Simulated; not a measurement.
The calculation used an electronic-structure code, DFT PBE, scalar-relativistic, plane waves, PAW. All cells share a 420 eV cutoff and Γ-centred k meshes spaced at most about 0.3 Å⁻¹ (2π included). No spin polarisation.

All energies are static (0 K, no zero-point motion).

Two relaxed structures of Cs₂Pt:

A.

Space group I4/mmm (No. 139). a = 4.323 Å, b = 4.323 Å, c = 13.385 Å, α = 90.00°, β = 90.00°, γ = 90.00°
```
atom  site  symmetry       x       y       z
  Cs    4e       4mm  0.5000  0.5000  0.1318
  Pt    2a     4/mmm  0.0000  0.0000  0.0000
```

B.

Space group P4_2/mnm (No. 136). a = 7.823 Å, b = 7.823 Å, c = 5.412 Å, α = 90.00°, β = 90.00°, γ = 90.00°
```
atom  site  symmetry       x       y       z
  Cs    4f      m.2m  0.3104  0.3104  0.0000
  Pt    2a      m.mm  0.0000  0.0000  0.0000
```

Problem. Which form is favoured at zero pressure, and by what margin per atom?

Solution. B is lower, by 67 meV/atom. A has space group I4/mmm (No. 139), 41.7 Å³/atom and a gap of 0.29 eV on its mesh; B has the rutile type, space group P4_2/mnm (No. 136), 55.2 Å³/atom and a gap of 1.23 eV. Counting all near atoms (those within 1.25 times the shortest distance at each site; a plus sign parts nearer from farther groups), A has Cs 5+8, Pt 8+4 and B has Cs 3+1, Pt 6. The lower one is the more open, so pressure narrows the difference. In A, Cs has 1 Cs at 3.53 Å, 4 Pt at 3.53 Å and 8 Cs at 4.32–4.40 Å; Pt is surrounded by 8 Cs at 3.53 Å. In B, Cs has 3 Pt at 3.42–3.43 Å, 1 Cs at 4.19 Å and 8 Cs at 4.85 Å; Pt has 6 Cs at 3.42–3.43 Å. Both come from invented guesses.

These runs have no spin–orbit coupling, which can matter for Pt. Kohn–Sham gaps at this level usually fall short of measured ones. Cells relaxed within their symmetry can be saddle points.
